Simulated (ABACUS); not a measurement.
## Fe2O3 (Hematite) under changes of volume

One of the cells (10.091 Å³/atom); the others are scaled copies at fixed shape and fractional positions:

```xyz
10
Lattice="2.5190 1.4543 4.5907 -2.5190 1.4543 4.5907 0.0000 -2.9087 4.5907" Properties=species:S:1:pos:R:3 pbc="T T T"
Fe    0.0000    0.0000    4.8932
Fe    0.0000    0.0000    1.9928
Fe    0.0000    0.0000    8.8788
Fe    0.0000    0.0000   11.7792
O     0.7706   -1.5740    8.0337
O    -1.7484    0.1197    8.0337
O     0.9779    1.4543    8.0337
O    -0.7706    1.5740    5.7383
O     1.7484   -0.1197    5.7383
O    -0.9779   -1.4543    5.7383
```

| Item | Value |
| --- | --- |
| Program | ABACUS 3.10.1 |
| Functional | PBE |
| Potentials or basis | PseudoDojo NC SR 0.4.1 PBE standard |
| Cutoff | 1225 eV |
| Density cutoff | 4898 eV |
| Basis | plane waves |
| k mesh | 7 × 7 × 7 |
| Occupations | fermi-dirac, width 0.05 eV |
| Spin | collinear spin, ferromagnetic start |
| Starting moments | [3.0, 3.0, 3.0, 3.0, 0.0, 0.0, 0.0, 0.0, 0.0, 0.0] μB |

```csv
volume (Å³/atom),energy over the lowest point (meV/atom),pressure (GPa),moment (μB per cell),largest force (eV/Å)
9.485,23.31,9.0,14.16,1.032
9.687,12.70,7.1,15.29,0.845
9.889,5.05,4.5,16.03,0.689
10.091,?,?,?,?
10.293,0.00,-0.3,17.29,0.400
10.494,1.61,-2.4,17.88,0.273
```

What does the run at 10.091 Å³/atom give?

Energy over the lowest point 0.99 meV/atom; pressure 2.0 GPa; moment 16.67 μB per cell; largest force 0.544 eV/Å.

Worked out: A Birch-Murnaghan fit of order 3 (a polynomial in V^(-2/3)) to the other rows has its minimum at 10.27 Å³/atom with B0 = V·E''(V) = 116 GPa (rough, since the energies scatter) at fixed shape and positions, which overstates the stiffness. It gives 1.04 meV/atom at 10.091 Å³/atom, against the run's 0.99, and -dE/dV = 2.1 GPa, against 2.0. A parabola through the other rows of the moment, of slope 3.27 μB per Å³/atom there, gives 16.77 μB, against the run's 16.67.

Energies are extrapolated to zero smearing.

Caveats: only a ferromagnetic start was run, and an antiferromagnetic order may lie lower in energy; forces of over 1 eV/Å show positions far from the minimum, so gaps and moduli don't describe the material at rest (some runs).

Timing: 6 timed runs behind this (PBE equation of state; inputs of 10 atoms) took 5.2 to 6.1 min of wall time each (median 5.6 min), on 4 MPI ranks of Intel Xeon Platinum 8488C (Sapphire Rapids). Launch command: `OMP_NUM_THREADS=1 mpirun -np 4 abacus > log`. The hosts were shared with other jobs, which can slow a run.
